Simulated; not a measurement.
**Cs$_{2}$AgBiBr$_{6}$: the gap against volume**

Cs$_{2}$AgBiBr$_{6}$, Fm-3m, a = 11.187 Å. The structure is a COD entry; whether it is the stable form wasn't checked. The program: PBEsol, PAW, 420 eV, Γ-centred 4×4×4 mesh on 10 atoms, Gaussian smearing 0.02 eV; no spin polarisation. Shape and atoms are relaxed at each volume; x = ln(V/V0) with V0 = 35.005 Å³/atom. The gap is read at the mesh points alone.

| x | gap y (eV) |
| --- | --- |
| -0.0619 | 0.985 |
| -0.0305 | 1.041 |
| 0.0000 | 1.095 |
| 0.0296 | ? |
| 0.0583 | 1.195 |

Question: Fit a straight line to the other rows, give the volume deformation potential of the gap and its pressure coefficient, and predict the missing gap. B0 = 26.6 GPa.

Answer: Means x = -0.008525, y = 1.0790; Σ(Δx)² = 0.007870, ΣΔxΔy = 0.01374; the slope is their ratio. y = 1.094 + 1.746 x. The slope is the deformation potential a = dE_g/d ln V = 1.75 eV, and dE_g/dP = −a/B0 = -65.6 meV/GPa. At x = 0.0296 the fit asked for gives 1.146 eV. The run gave 1.147 eV, so the fit is 0.001 eV too low, within twice the rms miss on the fitted rows (0.0008 eV).

Spin-orbit coupling is left out, which matters for the bands of heavy elements.

Cost: 5 runs of about 2.9 core-minutes in all, on Arm Neoverse V2 (shared hosts).